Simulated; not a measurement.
Crystal: SbPd.

```xyz
4
Lattice="4.0753 0.0000 0.0000 -2.0377 3.5293 0.0000 0.0000 0.0000 5.5910" Properties=species:S:1:pos:R:3 pbc="T T T"
Sb    2.0377    1.1764    4.1932
Sb    0.0000    2.3529    1.3978
Pd    0.0000    0.0000    2.7955
Pd    0.0000    0.0000    0.0000
```

Base run:

* Program: an electronic-structure code
* Functional: PBEsol
* Potentials or basis: built-in PAW
* Cutoff: 420 eV (not typed: the program's choice for these potentials)
* k mesh: 8 × 8 × 5
* Occupations: fermi-dirac, width 0.05 eV
* Spin: no spin polarisation
* Hubbard terms: Pd d U = 8 eV

Its results: band gap on the k mesh none (metal or under the smearing width); pressure 1.9 GPa.

Task: The run is repeated on the same cell with these changes: hubbard terms from Pd d U = 8 eV to none; hubbard projectors from ortho-atomic (the default) to none. What comes out?

Result: Band gap on the k mesh none (metal or under the smearing width); pressure 0.5 GPa.

Caveats: spin-orbit coupling is left out, which moves the levels of the heavy elements; the PAW data sets come from PBE, with cores solved anew for the run's functional, which leaves a small shift of forces and pressure; U without spin polarisation on a metal has little footing (some runs); the U is typed as a test and isn't derived for this compound (some runs).

Wall times with 4 atoms in the input: PBEsol+U band structure, 37 s; PBEsol band structure, 59 s. They ran on one thread of Intel Xeon at 2.3 GHz. Launch command: `dft run input.yaml --threads 1 --pin off --max-ram 3584MiB --backend cpu --events-out ev --progress --plain --runs-dir out`. The times give a sense of scale, and aren't a controlled comparison. The hosts were shared with other jobs. The program was a development build.
